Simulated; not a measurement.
The system is MnZn.

```
CELL_PARAMETERS angstrom
2.64149 0.00000 0.00000
-1.32075 2.28760 0.00000
0.00000 0.00000 4.40095
ATOMIC_POSITIONS crystal
Zn 0.33333 0.66667 0.00000
Mn 0.66667 0.33333 0.50000
```

The cell comes from a database or a generator and needn't be the stable form of this composition.

```yaml
Program: an electronic-structure code
Task: relaxation of cell and atoms
Functional: PBE
Potentials_or_basis: built-in PAW
Cutoff: "420 eV (not typed: the program's choice for these potentials)"
k_mesh: 11 × 11 × 6
Occupations: fermi-dirac, width 0.05 eV
Spin: collinear spin, ferromagnetic start
Starting_moments: "[0.0, 4.0] μB"
```

At the start: volume 13.30 Å³/atom.

Task: Where does the relaxation end?

Result: It ends after 5 steps and the volume is 13.02 Å³/atom (-2.1 %); space group P-6m2 (No. 187, to 0.05 Å); moment 2.21 μB per cell.

Step by step:
```tsv
step	energy change (eV)	largest force (eV/Å)	volume (Å³)
1	0.0000	0.0000	26.59
2	-0.0044	0.0000	26.20
3	-0.0050	0.0000	26.01
4	-0.0050	0.0000	26.03
5	-0.0046	0.0000	26.03
```

Final structure:
```
Zn Mn
1.0
     2.62253    0.00000    0.00000
    -1.31126    2.27118    0.00000
     0.00000    0.00000    4.37034
Zn Mn
1 1
Direct
  0.33333 0.66667 0.00000
  0.66667 0.33333 0.50000
```

Caveat: the plane-wave basis is chosen anew once the cell has moved, so the energies of steps on either side of that aren't comparable.

The PBE cell relaxation behind this (2 atoms in its input) took 23 s of wall time on 2 threads of Arm Neoverse V2, with a peak memory of 0.35 GiB. Launch command: `dft run input.yaml --threads 2 --pin off --max-ram 5632MiB --backend cpu --events-out ev --progress --plain --runs-dir out`. The host was shared with other jobs. The program was a development build.
